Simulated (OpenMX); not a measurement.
Crystal: SiO2.

```
Si O
1.0
     4.91656    0.00000    0.00000
    -2.45828    4.25786    0.00000
     0.00000    0.00000    5.43163
Si O
3 6
Direct
  0.46880 0.00000 0.66667
  0.53120 0.53120 0.00000
  0.00000 0.46880 0.33333
  0.73144 0.14454 0.45218
  0.85546 0.58690 0.11885
  0.41310 0.26856 0.78551
  0.26856 0.41310 0.21449
  0.58690 0.85546 0.88115
  0.14454 0.73144 0.54782
```

The cell comes from a database or a generator and needn't be the stable form of this composition.

Base run:

```yaml
Program: OpenMX 3.8.5
Functional: PBE
Potentials_or_basis: OpenMX 2013 PBE set, Si7.0-s2p2d1, O6.0-s2p2d1, grid cutoff 400 Ry
k_mesh: 7 × 7 × 5
Occupations: fermi-dirac, width 0.05 eV
Spin: no spin polarisation
```

Its results: band gap on the k mesh 6.33 eV, indirect (least direct gap 6.65 eV); pressure 9.8 GPa; largest force 0.802 eV/Å.

The run is repeated on the same cell with these changes: potentials or basis from OpenMX 2013 PBE set, Si7.0-s2p2d1, O6.0-s2p2d1, grid cutoff 400 Ry to OpenMX 2013 PBE set, Si7.0-s2p1d1, O6.0-s2p2, grid cutoff 400 Ry. What comes out?

Band gap on the k mesh 6.22 eV, indirect (least direct gap 6.60 eV); pressure 10.9 GPa; largest force 0.381 eV/Å.

Caveats: the basis of atomic orbitals isn't converged, which shifts pressures, moduli and gaps; an odd mesh through Γ misses points on the zone boundary, where band edges often lie (some runs).

Wall-clock times with 9 atoms in the input: PBE single point, 3.7 min on one thread of Intel Xeon 6975P-C (Granite Rapids); PBE band structure, 3.9 min on one thread of Intel Xeon Platinum 8375C (Ice Lake). Launch command: `openmx SiO2.dat -nt 1 > SiO2.std`. This isn't a like-for-like benchmark. The hosts were shared, so the times are rough.
